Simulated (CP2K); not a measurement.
Runs of CP2K 2026.2 on WC. Symmetry: Fm-3m, No. 225, cubic system. Conventional cell: a = 4.385 Å, b = 4.385 Å, c = 4.385 Å, α = 90.00°, β = 90.00°, γ = 90.00°. Around W (site symmetry m-3m) lie 6 C at 2.19 Å. Around C (site symmetry m-3m) lie 6 W at 2.19 Å. Measurements of this composition are mostly on another form, of space group No. 187.

| task | level | potentials or basis | cell | smearing | EPS_DEFAULT | NGRIDS | CUTOFF of the grids | points a segment of the path (NPOINTS) | bands added on the path | gap on the mesh (eV) | pressure (GPa) | V0 of scaled cells (Å³/atom) | B0 (GPa) |
| --- | --- | --- | --- | --- | --- | --- | --- | --- | --- | --- | --- | --- | --- |
| equation of state | PBEsol | POTENTIAL_UZH W GTH-PBE-q14, C GTH-PBE-q4; TZVP-MOLOPT-PBE-GTH basis | as given | fermi-dirac 0.05 eV | 1.0E-10 | 5 | 450 Ry | - | - | - | - | 10.21 | (b) |
| equation of state | r2SCAN | POTENTIAL_UZH W GTH-SCAN-q14, C GTH-SCAN-q4; TZVP-MOLOPT-SCAN-GTH basis | as given | fermi-dirac 0.05 eV | 1.0E-9 | 4 | 675 Ry | - | - | - | - | 10.26 | 384 |
| band structure | LDA | GTH_POTENTIALS W GTH-PADE-q14, C GTH-PADE-q4; TZVP-MOLOPT-PBE-GTH basis | as given | fermi-dirac 0.01 eV | 1.0E-9 | 5 | 450 Ry | 10 | 6 | none | -117.3 | - | - |
| single point | PBEsol | POTENTIAL_UZH W GTH-PBE-q14, C GTH-PBE-q4; TZVP-MOLOPT-PBE-GTH basis | as given | fermi-dirac 0.05 eV | 1.0E-10 | 5 | 450 Ry | - | - | none | (a) | - | - |
| single point | PBEsol | POTENTIAL_UZH W GTH-PBE-q14, C GTH-PBE-q4; TZVP-MOLOPT-PBE-GTH basis | atoms moved at random, drawn with an rms of 0.05 Å | fermi-dirac 0.05 eV | 1.0E-10 | 4 | 450 Ry | - | - | none | -9.6 | - | - |
| band structure | PBEsol | POTENTIAL_UZH W GTH-PBE-q14, C GTH-PBE-q4; TZVP-MOLOPT-PBE-GTH basis | as given | fermi-dirac 0.0259 eV | 1.0E-9 | 4 | 450 Ry | 8 | 4 | none | -11.7 | - | - |

Alike in all rows: no spin polarisation; k mesh 10 × 10 × 10.

**Question.** Fill in the values left out.

**Answer.** (a) -11.6; (b) 389.

Caveats: the basis of atomic orbitals isn't converged, which shifts pressures, moduli and gaps; the potentials were made for another functional, which shifts forces and pressure (some runs); spin-orbit coupling is left out, which moves the levels of the heavy elements (some runs); the pressure on the cell as given is tens of GPa (some runs).

A k mesh can miss the band edges, and the runs leave out spin-orbit coupling on W.

A gap of «none» marks a metal or a gap under the smearing width.

Wall-clock times with 2 atoms in the input: PBEsol band structure, 89 s; LDA band structure, 1.7 min; PBEsol single point (2 runs), 1.7 to 2.6 min each; PBEsol equation of state, 16 min; r2SCAN equation of state, 26 min. They ran on one thread of Arm Neoverse V2. The times give a sense of scale, and aren't a controlled comparison. The hosts were shared with other jobs.
